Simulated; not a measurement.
**Relaxing BaGe₂**

Method: DFT PBEsol, scalar-relativistic, plane waves, PAW. Run with 420 eV cutoff, 8×8×4 k-mesh, Gaussian smearing of 0.10 eV, no spin polarisation.

What was changed: biaxial strain in the a-b plane, c and atoms relaxed: -1.0 %.

Command:

```bash
dft run input.yaml --threads 1 --pin off --max-ram 2560MiB --backend cpu --events-out ev --progress --plain --runs-dir out
```

Input:

```yaml
crystal:
  lattice:
    - [4.6707980104, 0.0, 0.0]
    - [0.0, 4.6707980104, 0.0]
    - [0.0, 0.0, 14.6978309524]
  atoms:
    - { symbol: Ba, position: [0.0, 0.0, 0.0] }
    - { symbol: Ba, position: [0.0, 0.5, 0.25] }
    - { symbol: Ba, position: [0.5, 0.5, 0.5] }
    - { symbol: Ba, position: [0.5, 0.0, 0.75] }
    - { symbol: Ge, position: [0.0, 0.0, 0.4161830706] }
    - { symbol: Ge, position: [0.5, 0.0, 0.1661830706] }
    - { symbol: Ge, position: [0.5, 0.0, 0.3338169294] }
    - { symbol: Ge, position: [0.5, 0.5, 0.0838169294] }
    - { symbol: Ge, position: [0.5, 0.5, 0.9161830706] }
    - { symbol: Ge, position: [0.0, 0.5, 0.6661830706] }
    - { symbol: Ge, position: [0.0, 0.5, 0.8338169294] }
    - { symbol: Ge, position: [0.0, 0.0, 0.5838169294] }
basis:
  ecutwfc: 420
kpoints:
  mp_grid: { grid: [8, 8, 4] }
hamiltonian:
  xc: pbesol
scf:
  occupations: { method: gaussian, width: 0.1 }
output:
  forces: true
  stress: true
  eigenvalues: true
relax:
  adjacent_minimum: "off"
  f_tol: 0.008
  max_steps: 40
  cell: { stress_tol: 0.015, fix: [a, b, gamma] }
```

F is the free energy. Steps run on the plane waves of an earlier cell, but the last one, and at times one on the way, on a freshly chosen basis, so a repeated geometry can differ a little in energy. The held parts of the cell keep their stress, so P needn't end at zero.

Steps:

| step | F − F(1) (eV) | largest force component (eV/Å) | V (Å³/atom) | P (GPa) |
| --- | --- | --- | --- | --- |
| 1 | 0.0000 | 0.057 | 26.721 | 0.57 |
| 2 | -0.0009 | 0.018 | 26.725 | 0.57 |
| 3 | -0.0010 | 0.000 | 26.713 | 0.60 |
| 4 | -0.0010 | 0.000 | 26.713 | 0.60 |

Relaxed structure:

```yaml
crystal:
  lattice:
    - [4.67080, 0.00000, 0.00000]
    - [0.00000, 4.67080, 0.00000]
    - [0.00000, 0.00000, 14.69344]
  atoms:
    - { symbol: Ba, position: [0.00000, 0.00000, 0.00000] }
    - { symbol: Ba, position: [0.00000, 0.50000, 0.25000] }
    - { symbol: Ba, position: [0.50000, 0.50000, 0.50000] }
    - { symbol: Ba, position: [0.50000, 0.00000, 0.75000] }
    - { symbol: Ge, position: [0.00000, 0.00000, 0.41647] }
    - { symbol: Ge, position: [0.50000, 0.00000, 0.16647] }
    - { symbol: Ge, position: [0.50000, 0.00000, 0.33353] }
    - { symbol: Ge, position: [0.50000, 0.50000, 0.08353] }
    - { symbol: Ge, position: [0.50000, 0.50000, 0.91647] }
    - { symbol: Ge, position: [0.00000, 0.50000, 0.66647] }
    - { symbol: Ge, position: [0.00000, 0.50000, 0.83353] }
    - { symbol: Ge, position: [0.00000, 0.00000, 0.58353] }
```

It takes space group I4_1/amd (No. 141, tetragonal). Conventional cell: a = 4.671 Å, b = 4.671 Å, c = 14.693 Å, α = 90.00°, β = 90.00°, γ = 90.00°. Ba (site symmetry -4m2) has 12 Ge at 3.38 to 3.52 Å as nearest neighbours. Ge (site symmetry 2mm) has 3 Ge at 2.45 to 2.63 Å as nearest neighbours.

The run converged. Time: 98 s on 1 thread of AMD EPYC 9R45 96-Core Processor (Zen 5), on a shared host, peak memory 1.2 GiB.